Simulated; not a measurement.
## In$_{2}$Se$_{3}$: a prediction, then the measurements

These are results of DFT PBE+D3(BJ), scalar-relativistic, plane waves, PAW, not measurements.

Settings: cutoff 420 eV, Γ-centred mesh 12×12×12 on the computed 5-atom cell, Gaussian smearing of 0.10 eV; no spin polarisation.

Relaxed structure, symmetry kept:

```cif
data_structure
_symmetry_space_group_name_H-M 'R-3m:H'
_symmetry_Int_Tables_number 166
_cell_length_a 4.0168
_cell_length_b 4.0168
_cell_length_c 26.0715
_cell_angle_alpha 90.000
_cell_angle_beta 90.000
_cell_angle_gamma 120.000
_cell_volume 364.29
loop_
_atom_site_label
_atom_site_type_symbol
_atom_site_symmetry_multiplicity
_atom_site_Wyckoff_symbol
_atom_site_fract_x
_atom_site_fract_y
_atom_site_fract_z
_atom_site_occupancy
In1 In 6 c 0.33333 0.66667 0.87339 1
Se1 Se 6 c 0.66667 0.33333 0.73346 1
Se2 Se 3 a 0.00000 0.00000 0.00000 1
```

```
Space group                                       : R-3m (No. 166)
Volume per atom                                   : 24.29 Å³
Kohn–Sham band gap                                : none (metal)
Density of states at the Fermi level              : 4.93 states/eV per cell
Löwdin character within 0.5 eV of the Fermi level : Se 4p 69 %, In 5p 22 %
Bader charges (e)                                 : In (2 in the cell) 0.46, Se (2 in the cell) -0.43, Se (1 in the cell) -0.05
```

**Experimental background.**

“Heat Capacity of Indium or Gallium Sesqui-Chalcogenides”, 2024, pmc:10817357 reports, for a bulk crystal of In2Se3: lattice constant a 3.978 Å; lattice constant c 28.99 Å.

Against the measured lattice constant a of In2Se3, 3.978 Å (the paper above), the calculated 4.017 Å is off by +1.0 %. 2 values of this kind are on record (3.978 to 4.05 Å); this one was drawn at random, colder ones first. A measured lattice constant c of In2Se3 is 28.99 Å (the paper above); the calculated 26.072 Å misses it by -10.1 %. So large a difference can come from the functional (as between layers that it hardly binds), but also from another choice of axes, another phase or a misread value. 2 values of this kind are on record (28.99 to 29.41 Å); this one was drawn at random, colder ones first. The calculation is for 0 K without zero-point motion.

Cost: 1 run of about 6.1 core-minutes, on Intel Xeon Platinum 8488C (Sapphire Rapids) (shared hosts).